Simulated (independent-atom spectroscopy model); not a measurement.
# MgGeN₂: electron backscattering and penetration

Material: MgGeN₂, density 4.411 g/cm³ (from a DFT-relaxed cell). Monte Carlo simulation with 6000 electron tracks, free-atom Dirac elastic cross sections and the Joy-Luo stopping power; no straggling, secondaries or channelling.

Beam tilt 0° from the normal.

| beam (keV) | backscatter coefficient | mean exit energy / beam energy | depth holding 99 % of tracks (nm) | median deposition depth (nm) | radius holding 90 % of exits (nm) |
| --- | --- | --- | --- | --- | --- |
| 5 | 0.22 | 0.65 | 210 | 69 | 120 |
| 15 | 0.22 | 0.66 | 1300 | 430 | 720 |
| 20 | 0.23 | 0.64 | 2000 | 690 | 1200 |

Run: 1.2 s of CPU time on 1 thread of Intel(R) Xeon(R) Processor @ 2.60GHz (shared host), peak memory 0.87 GiB.
